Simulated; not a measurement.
A run of the program is set up as follows.

Contents of input.yaml:

```yaml
crystal:
  lattice:
    - [3.67, 0.0, 0.0]
    - [0.0, 3.67, 0.0]
    - [0.0, 0.0, 3.67]
  atoms:
    - { symbol: Ta, position: [0.0, 0.0, 0.0] }
    - { symbol: Co, position: [0.5, 0.5, 0.0], spin: 2.0 }
    - { symbol: Co, position: [0.5, 0.0, 0.5], spin: 2.0 }
    - { symbol: Co, position: [0.0, 0.5, 0.5], spin: 2.0 }
hamiltonian:
  xc: pbesol
  pseudopotentials: { kind: paw }
magnetization:
  spin_polarized: true
kpoints:
  mp_grid: { grid: [4, 4, 4] }
scf:
  occupations: { method: fermi_dirac, width: 0.05 }
  n_extra_bands: 10
output:
  forces: true
  stress: true
  eigenvalues: true
  dos: { projected: true, de: 0.05, nscf_kmesh: { grid: [6, 6, 6] } }
```

Potentials or basis: built-in PAW.

Launch:

```sh
$ dft run input.yaml --threads 2 --pin off --max-ram 5632MiB --backend cpu --events-out ev --progress --plain --runs-dir out
```

**Question.** Estimate the site moments.

**Answer.** Ta -0.12; Co +0.47 μB.

**Question.** Estimate the density of states at the Fermi level.

**Answer.** 4.71 states/eV per cell.

States per cell in windows of 0.5 eV (zero at the Fermi level; states under -8 eV left out):
| from (eV) | up | down | Co 3d up | Co 3d down | Ta 5d down | Ta 5d up | Co 4s up | Co 4s down |
| --- | --- | --- | --- | --- | --- | --- | --- | --- |
| -8.0 | 0.06 | 0.06 | 0.00 | 0.00 | 0.00 | 0.00 | 0.03 | 0.03 |
| -7.5 | 0.08 | 0.08 | 0.00 | 0.00 | 0.00 | 0.00 | 0.05 | 0.05 |
| -7.0 | 0.11 | 0.11 | 0.00 | 0.00 | 0.01 | 0.00 | 0.06 | 0.06 |
| -6.5 | 0.15 | 0.15 | 0.01 | 0.01 | 0.01 | 0.01 | 0.08 | 0.08 |
| -6.0 | 0.17 | 0.17 | 0.02 | 0.01 | 0.02 | 0.02 | 0.08 | 0.08 |
| -5.5 | 0.20 | 0.18 | 0.03 | 0.02 | 0.03 | 0.03 | 0.09 | 0.08 |
| -5.0 | 0.67 | 0.53 | 0.21 | 0.13 | 0.14 | 0.18 | 0.23 | 0.21 |
| -4.5 | 0.85 | 0.84 | 0.36 | 0.30 | 0.28 | 0.26 | 0.18 | 0.20 |
| -4.0 | 0.90 | 0.70 | 0.55 | 0.33 | 0.24 | 0.22 | 0.08 | 0.09 |
| -3.5 | 1.54 | 1.07 | 1.17 | 0.72 | 0.21 | 0.23 | 0.06 | 0.08 |
| -3.0 | 1.47 | 1.51 | 1.18 | 1.08 | 0.33 | 0.22 | 0.02 | 0.03 |
| -2.5 | 1.59 | 1.23 | 1.34 | 0.95 | 0.21 | 0.15 | 0.04 | 0.02 |
| -2.0 | 2.53 | 1.81 | 2.15 | 1.50 | 0.17 | 0.20 | 0.08 | 0.06 |
| -1.5 | 2.52 | 2.70 | 2.23 | 2.31 | 0.21 | 0.18 | 0.04 | 0.07 |
| -1.0 | 2.40 | 2.16 | 2.13 | 1.88 | 0.14 | 0.12 | 0.04 | 0.04 |
| -0.5 | 1.29 | 2.08 | 1.21 | 1.89 | 0.09 | 0.04 | 0.01 | 0.03 |
| 0.0 | 0.38 | 0.97 | 0.33 | 0.89 | 0.04 | 0.02 | 0.01 | 0.01 |
| 0.5 | 0.06 | 0.59 | 0.02 | 0.55 | 0.02 | 0.02 | 0.01 | 0.01 |
| 1.0 | 1.69 | 0.40 | 0.70 | 0.19 | 0.14 | 0.68 | 0.18 | 0.03 |
| 1.5 | 1.47 | 2.11 | 0.67 | 1.06 | 0.81 | 0.66 | 0.10 | 0.15 |
| 2.0 | 0.42 | 1.04 | 0.13 | 0.50 | 0.43 | 0.24 | 0.02 | 0.07 |
| 2.5 | 0.29 | 0.34 | 0.06 | 0.08 | 0.21 | 0.19 | 0.01 | 0.02 |
| 3.0 | 0.49 | 0.48 | 0.08 | 0.09 | 0.30 | 0.32 | 0.03 | 0.03 |
| 3.5 | 0.47 | 0.47 | 0.07 | 0.08 | 0.26 | 0.27 | 0.05 | 0.05 |
| 4.0 | 0.22 | 0.23 | 0.03 | 0.04 | 0.11 | 0.11 | 0.03 | 0.03 |
| 4.5 | 0.13 | 0.12 | 0.02 | 0.02 | 0.05 | 0.05 | 0.01 | 0.01 |
| 5.0 | 0.42 | 0.39 | 0.05 | 0.05 | 0.11 | 0.12 | 0.05 | 0.04 |
| 5.5 | 0.38 | 0.38 | 0.04 | 0.05 | 0.08 | 0.08 | 0.05 | 0.05 |
| 6.0 | 0.36 | 0.37 | 0.03 | 0.04 | 0.06 | 0.06 | 0.05 | 0.05 |
| 6.5 | 0.29 | 0.31 | 0.02 | 0.02 | 0.04 | 0.04 | 0.04 | 0.04 |
| 7.0 | 0.20 | 0.21 | 0.01 | 0.01 | 0.02 | 0.02 | 0.03 | 0.03 |
| 7.5 | 0.15 | 0.16 | 0.01 | 0.01 | 0.01 | 0.01 | 0.02 | 0.02 |

Caveat: the k mesh is coarse (spacing up to 0.43 Å⁻¹), so the values aren't converged; the density of states is complete only up to the lowest level of the last band computed. The run has no spin-orbit coupling, so splittings on Ta are missing.

Time and hardware: the run behind this (4 atoms in its input) took 5.6 s of wall time on 2 threads of Arm Neoverse V1, with a peak memory of 0.36 GiB. The host was shared, and the program was a development build.
